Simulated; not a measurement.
**LaAg: convergence with ecutfock ratio**

Input of the first run (ecutfock ratio 1); the others differ in this setting and in those tied to it:

The input input.yaml:

```yaml
crystal:
  lattice:
    - [3.80798897, 0.0, 0.0]
    - [0.0, 3.80798897, 0.0]
    - [0.0, 0.0, 3.81828074]
  atoms:
    - { symbol: La, position: [0.5, 0.5, 0.5] }
    - { symbol: Ag, position: [0.0, 0.0, 0.0] }
hamiltonian:
  xc: hse06
  pseudopotentials: { kind: paw, source: jth }
kpoints:
  mp_grid: { grid: [4, 4, 4] }
scf:
  occupations: { method: fermi_dirac, width: 0.05 }
  exx: { ecutfock_ratio: 1 }
output:
  forces: true
  stress: true
  eigenvalues: true
```

Potentials or basis: JTH PAW.

The run is started by

```console
$ dft run input.yaml --threads 2 --pin off --max-ram 5632MiB --backend cpu --events-out ev --progress --plain --runs-dir out
```

The cell comes from a database or a generator and needn't be the stable form of this composition.

Hardware: 2 threads of Intel(R) Xeon(R) Platinum 8259CL CPU @ 2.50GHz (Skylake/Cascade Lake), on a shared host.

```
ecutfock ratio  energy less the tightest run, at zero smearing (meV/atom)  SCF cycles  CPU time (s)  peak memory (GiB)
             1                                                       0.00          22           350                4.5
             2                                                       0.00          22           420                  5
             3                                                       0.00          22           470                4.8
             4                                                       0.00          22           480                4.8
```

Against the tightest run, the energy stays within 1 meV/atom from 1 on. The tightest run that finished is the yardstick and may itself not be fully converged.

Caveat, for the tightest run too: the k mesh is coarse (spacing up to 0.41 Å⁻¹), so the values aren't converged, least of all with exact exchange; the magnetic or orbital state may not be the lowest. The run has no spin-orbit coupling, so splittings on La are missing.
